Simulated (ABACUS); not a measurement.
FeI2 under changes of volume

One of the cells (31.804 Å³/atom); the others are scaled copies at fixed shape and fractional positions:

```xyz
3
Lattice="4.0400 0.0000 0.0000 -2.0200 3.4987 0.0000 0.0000 0.0000 6.7500" Properties=species:S:1:pos:R:3 pbc="T T T"
I     2.0200    1.1662    5.0625
I     0.0000    2.3325    1.6875
Fe    0.0000    0.0000    0.0000
```

```yaml
Program: ABACUS 3.10.1
Functional: PBE
Potentials_or_basis: PseudoDojo NC SR 0.4.1 PBE standard
Cutoff: 1225 eV
Density_cutoff: 4898 eV
Basis: plane waves
k_mesh: 8 × 8 × 4
Occupations: fermi-dirac, width 0.05 eV
Spin: collinear spin, ferromagnetic start
Starting_moments: "[0.0, 0.0, 3.0] μB"
```

| volume (Å³/atom) | energy over the lowest point (meV/atom) | pressure (GPa) | largest force (eV/Å) |
| --- | --- | --- | --- |
| 29.895 | 2.71 | 1.1 | 0.291 |
| 30.531 | 0.00 | 0.3 | 0.392 |
| 31.167 | 0.38 | -0.4 | 0.483 |
| 31.804 | 3.51 | -1.1 | 0.566 |
| 32.440 | 9.06 | -1.7 | 0.643 |
| 33.076 | ? | ? | ? |
| 33.712 | 42.25 | -2.8 | 0.733 |

What does the run at 33.076 Å³/atom give?

Energy over the lowest point 16.77 meV/atom; pressure -2.2 GPa; largest force 0.714 eV/Å.

The energies don't lie on one smooth curve, so no fit is given. The run at 33.712 Å³/atom lies farthest off, from a change of basis, grid or state.

Energies are extrapolated to zero smearing.

Caveats: the cell's inner coordinates are idealised or old, which leaves forces on the atoms; this functional lacks dispersion, which binds the layers, so the pressure and a relaxed spacing across them are unreliable.

Cost: 7 timed runs behind this (PBE equation of state; inputs of 3 atoms) needed 76 s to 1.9 min of wall time each (median 80 s), on 4 MPI ranks of AMD EPYC 7B13 (Zen 3). Launch command: `OMP_NUM_THREADS=1 mpirun -np 4 abacus > log`. The hosts were shared with other jobs.
